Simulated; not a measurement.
B$_{2}$O$_{3}$: excitons and shallow donors from band masses and screening

These are results of DFT PBEsol, scalar-relativistic, plane waves, PAW, not measurements.

Cutoff 420 eV; k points 6×6×6 on the computed 10-atom cell (Γ-centred); Gaussian smearing, width 0.02 eV; no spin polarisation.

Relaxed cell: Cmc2_1, a = 7.826 Å, b = 4.624 Å, c = 4.134 Å, α = 90.00°, β = 90.00°, γ = 90.00°, 10 atoms in the primitive cell. Whether it is the stable form of this composition wasn't checked.

The calculation gives a Kohn–Sham gap of 8.41 eV, an electron mass of 0.625 mₑ and a hole mass of 2.32 mₑ (harmonic means over x, y, z and over the bands degenerate at each edge), and ε∞ = 3.14 (independent particles, mean of the diagonal). Masses and screening differ among the axes, which the isotropic model averages.

**Question.** Estimate the binding energy and radius of a Wannier–Mott exciton and of a shallow donor, and say whether the hydrogenic model can hold.

**Answer.** The reduced mass is μ = mₙmₕ/(mₙ + mₕ) = 0.492 mₑ, with mₙ and mₕ the band masses. With E_b = 13.606 eV × μ/ε² and a = 0.529 Å × ε/μ (μ in mₑ) the exciton has E_b = 679 meV and a = 3.4 Å. For a donor μ is the electron mass: 862 meV and 2.7 Å. The radius isn't large against the shortest lattice vector (4.13 Å), so the continuum picture is doubtful and the numbers are only a scale. In a polar crystal the ions screen too, so a state bound more weakly than an optical phonon feels the larger static constant, which lowers the energy and widens the orbit. The other way, the small Kohn–Sham gap and the missing local fields make ε∞ too large and the masses tend to be too light, which underbinds. The edges lie at different points of the zone, so the exciton is indirect.

Cost: 4 runs of about 8.7 core-minutes in all, on Intel Xeon Platinum 8259CL (Skylake/Cascade Lake) (shared hosts).